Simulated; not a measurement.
## Troubleshooting: MgO

System: MgO, an experimental structure (space group Fm-3m); the cell holds 2 atoms. Source: COD entry 9006461; it may be a high-temperature, high-pressure or metastable form.

These are results of DFT, r2SCAN, PAW, plane waves, scalar-relativistic in a development build ahead of 0.2.0, not measurements.

```yaml
crystal:
  lattice:
    - [0.0, 2.13325, 2.13325]
    - [2.13325, 0.0, 2.13325]
    - [2.13325, 2.13325, 0.0]
  atoms:
    - { symbol: Mg, position: [0.0, 0.0, 0.0] }
    - { symbol: O, position: [0.5, 0.5, 0.5] }
hamiltonian:
  xc: r2scan
  pseudopotentials: { kind: paw }
basis:
  ecutwfc: 500
kpoints:
  mp_grid: { grid: [9, 9, 9] }
scf:
  occupations: { method: fermi_dirac, width: 0.02 }
  lower_state_search: "off"
  max_iter: 5
output:
  forces: true
  stress: true
```

The starting density is a sum of atomic densities corrected by a trained network, so it is already close to self-consistency.

Gaps of semilocal functionals run low against measured ones.

Command:
```sh
dft run input.yaml --threads 2 --pin off --max-ram 5120MiB --backend cpu --events-out ev --progress --plain --runs-dir out
```

Wall time and machine: 0.82 s on 2 threads of Arm Neoverse V1 (shared host), peak memory 0.27 GiB.

```
SCF iter   1: F=-2498.309877 eV  HF=-2498.238258 eV  |F-HF|=7.16e-2  |Δ(HF+E_count)|=         —  Δρ=1.00e-2  dr2=1.23e-2  dr2_τ=6.53e-2  ethr=1.77e-3  ⟨swp⟩=5.9  Hψ=2659  notcnv=0
preconditioner: auto → none  [insulator: Δε(μ)=5.185 eV  Ē_g=19.559 eV  σ=0.020 eV  W_gap=1.00  n_scr=8 (ndim 8)  ℏωp=23.8 eV  f_vac=0.000  D(μ)=0.00/eV (n_scr^D=0)  ε∞_Penn≈2.5]
SCF iter   2: F=-2498.316785 eV  HF=-2498.316839 eV  |F-HF|=5.41e-5  |Δ(HF+E_count)|=   7.86e-2  Δρ=4.91e-3  dr2=1.64e-3  dr2_τ=3.32e-4  ethr=7.69e-5  ⟨swp⟩=3.0  Hψ=1333  notcnv=0
SCF iter   3: F=-2498.316842 eV  HF=-2498.316917 eV  |F-HF|=7.50e-5  |Δ(HF+E_count)|=   7.78e-5  Δρ=1.18e-3  dr2=2.18e-4  dr2_τ=2.83e-5  ethr=1.03e-5  ⟨swp⟩=1.0  Hψ=1400  notcnv=0
SCF iter   4: F=-2498.316867 eV  HF=-2498.316895 eV  |F-HF|=2.79e-5  |Δ(HF+E_count)|=   2.15e-5  Δρ=5.25e-4  dr2=3.48e-5  dr2_τ=4.88e-6  ethr=1.36e-6  ⟨swp⟩=1.0  Hψ=1103  notcnv=0
SCF iter   5: F=-2498.316886 eV  HF=-2498.316885 eV  |F-HF|=8.69e-8  |Δ(HF+E_count)|=   9.77e-6  Δρ=4.30e-5  dr2=1.36e-7  dr2_τ=3.93e-8  ethr=2.18e-7  ⟨swp⟩=1.0  Hψ=1077  notcnv=0
did not converge after 5 iterations: dr2 = 1.36e-7 (threshold 1.00e-7), under the density mixer `msr1`, which `scf.mixing.algorithm: auto` chose by the deck's other keys (type `scf.mixing.algorithm: msr1` to keep it) [...]
```

Q: What is the cause, and what cures it?

A: The run is cut off after 5 iterations, too early to settle (residual 6.5e-02 eV at the start, 1.4e-07 eV at the end). The setting at fault is “iteration limit 5”: with the default settings (MSR1 mixing, preconditioner none) the same cell converges in 6 iterations, with a gap of 5.25 eV on the k-mesh. The iteration limit is simply too low. Changes that cure it: iteration limit raised to 200 (6 iterations).
